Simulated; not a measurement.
# Pressure against volume: TlF

```
CELL_PARAMETERS angstrom
-1.88550 1.88550 3.05750
1.88550 -1.88550 3.05750
1.88550 1.88550 -3.05750
ATOMIC_POSITIONS crystal
Tl 0.00000 0.00000 0.00000
F 0.50000 0.50000 0.00000
```

The cell comes from COD entry 1542071, which wasn't checked; take it as a given geometry.

No spin–orbit coupling, which matters for the heavy atoms here.

Methods: DFT, PBE, all-electron LAPW, scalar-relativistic; DFT, PBE, PAW with the program's default frozen-core files, scalar-relativistic.

For LAPW: a Γ-centred 10×10×10 k mesh, Fermi–Dirac smearing of 0.02 eV, basis error target 0.25 meV/atom, no spin polarisation. PAW takes a cutoff of 420 eV at this cell. The runs share mesh, smearing and spin set-up. Plane-wave (PAW) pressures include the program's estimate of the Pulay term.

The cell above is scaled evenly, with fractional coordinates and shape held.

```tsv
V/V(cell)	V (Å³/atom)	P, LAPW (GPa)	P, PAW (GPa)	gap on the k mesh, LAPW (eV)
0.9405	20.446	6.57	6.58	1.73
0.9800	21.305	4.36	4.37	1.89
1.0000	21.739	3.41	3.42	1.97
1.0200	22.174	2.57	2.57	2.04
1.0600	23.044	?	?	?
```

Problem. Fill in the row V/V(cell) = 1.0600.

Solution. P, LAPW (GPa) = 1.13, P, PAW (GPa) = 1.13, gap on the k mesh, LAPW (eV) = 2.17.

Run times: 10 timed runs behind this (inputs of 2 atoms) needed 2.8 to 27 s of wall time each (median 16 s), on one thread of Intel Xeon 6975P-C (Granite Rapids). Launch command: `dft run input.yaml --threads 1 --pin off --max-ram 2048MiB --backend cpu --events-out ev --progress --plain --runs-dir out`. The hosts were shared with other jobs. The program was a development build.
